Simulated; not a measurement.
**AlGaN₂: the gap under strain, fitted and tested**

Plane-wave DFT, r2SCAN, scalar-relativistic PAW potentials, cutoff 500 eV, no spin-orbit coupling; no spin polarisation. AlGaN₂ in space group P3m1, a structure that wasn't matched to a measured phase. Strain along c alone; the other axes held, atoms relaxed (conventional cell); Kohn–Sham gaps sought over the whole zone.

```tsv
strain (%)	space group	gap (eV)
-6.0	P3m1	?
-4.0	P3m1	3.642
-2.0	P3m1	3.583
+0.0	P3m1	3.395
+2.0	P3m1	3.161
+4.0	P3m1	2.919
+6.0	P3m1	2.670
```

Problem. Fit the given gaps and predict the missing one.

Solution. Next to zero the slopes are -94 meV per % on the compressed side and -117 on the stretched side. No break shows at zero, so all given rows go into a parabola: E_g = 3.385 -0.0908 ε -0.00521 ε² eV (ε in %; scatter 23 meV). At -6.0 % this gives 3.742 eV; the run gave 3.679 eV, 63 meV away. The fit is poor: the slope drops sharply near -2.0 %, the mark of another band or valley taking over an edge, which one smooth curve can't follow.

Cost: about 15 core-minutes for the runs cited, on Intel Xeon Processor @ 2.50GHz (Skylake/Cascade Lake) (shared hosts).